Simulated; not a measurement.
Geometry optimisation: input, command and trajectory.

```yaml
crystal:
  lattice:
    - [-3.3692663792, 3.3692663792, 2.9293280846]
    - [3.3692663792, -3.3692663792, 2.9293280846]
    - [3.3692663792, 3.3692663792, -2.9293280846]
  atoms:
    - { symbol: Rh, position: [0.25, 0.25, 0.0] }
    - { symbol: Rh, position: [0.75, 0.75, 0.0] }
    - { symbol: Pb, position: [0.6657017737, 0.1657017737, 0.8314035473] }
    - { symbol: Pb, position: [0.1657017737, 0.3342982263, 0.5] }
    - { symbol: Pb, position: [0.3342982263, 0.8342982263, 0.1685964527] }
    - { symbol: Pb, position: [0.8342982263, 0.6657017737, 0.5] }
basis:
  ecutwfc: 420
kpoints:
  mp_grid: { grid: [8, 8, 8] }
hamiltonian:
  xc: pbe
scf:
  occupations: { method: gaussian, width: 0.1 }
output:
  forces: true
  stress: true
  eigenvalues: true
relax:
  adjacent_minimum: "off"
  f_tol: 0.01
  max_steps: 30
  cell: { stress_tol: 0.1, fix: [volume] }
```

```bash
dft run input.yaml --threads 1 --pin off --max-ram 2560MiB --backend cpu --events-out ev --progress --plain --runs-dir out
```

Level of theory: DFT PBE, scalar-relativistic, plane waves, PAW.

The volume is held at 0.97 times that of the relaxed cell.

Of 4 frames 3 are shown, positions in Å and forces in eV/Å; the SCF threshold varies from step to step. Steps run on the plane waves of an earlier cell, with a Pulay correction in the pressure. The basis is chosen afresh for the last frame, the zero of the energies, and at times for earlier ones too; energy and pressure step there, also at an unchanged geometry. The mark taken_back stands on steps that the optimiser undid.

```xyz
6
Lattice="-3.3693 3.3693 2.9293 3.3693 -3.3693 2.9293 3.3693 3.3693 -2.9293" Properties=species:S:1:pos:R:3:forces:R:3 pbc="T T T" step=1 free_energy_over_end_meV_per_atom=0.16 pressure_GPa=2.72
Rh    0.0000    0.0000    1.4647    0.0000    0.0000    0.0000
Rh    0.0000    0.0000    4.3940    0.0000    0.0000    0.0000
Pb    1.1166    4.4859    0.0000   -0.0430   -0.0430    0.0000
Pb    2.2527    1.1166    0.0000    0.0430   -0.0430    0.0000
Pb    2.2527   -1.1166    2.9293    0.0430    0.0430    0.0000
Pb    1.1166    2.2527    2.9293   -0.0430    0.0430    0.0000
6
Lattice="-3.3698 3.3698 2.9285 3.3698 -3.3698 2.9285 3.3698 3.3698 -2.9285" Properties=species:S:1:pos:R:3:forces:R:3 pbc="T T T" step=2 free_energy_over_end_meV_per_atom=0.52 pressure_GPa=2.52 taken_back
Rh    0.0000    0.0000    1.4642    0.0000    0.0000    0.0000
Rh    0.0000    0.0000    4.3927    0.0000    0.0000    0.0000
Pb    1.1014    4.4712    0.0000    0.0807    0.0807    0.0000
Pb    2.2683    1.1014    0.0000   -0.0807    0.0807    0.0000
Pb    2.2683   -1.1014    2.9285   -0.0807   -0.0807    0.0000
Pb    1.1014    2.2683    2.9285    0.0807   -0.0807    0.0000
6
Lattice="-3.3701 3.3701 2.9279 3.3701 -3.3701 2.9279 3.3701 3.3701 -2.9279" Properties=species:S:1:pos:R:3:forces:R:3 pbc="T T T" step=4 free_energy_over_end_meV_per_atom=0.00 pressure_GPa=2.65
Rh    0.0000    0.0000    1.4639    0.0000    0.0000    0.0000
Rh    0.0000    0.0000    4.3918    0.0000    0.0000    0.0000
Pb    1.1114    4.4815    0.0000   -0.0019   -0.0019    0.0000
Pb    2.2586    1.1114    0.0000    0.0019   -0.0019    0.0000
Pb    2.2586   -1.1114    2.9279    0.0019    0.0019    0.0000
Pb    1.1114    2.2586    2.9279   -0.0019    0.0019    0.0000
```

Time: 110 s on 1 thread of Arm Neoverse V1 (shared host), peak memory 0.6 GiB.

Spin–orbit coupling is left out, which can shift energies with elements as heavy as these.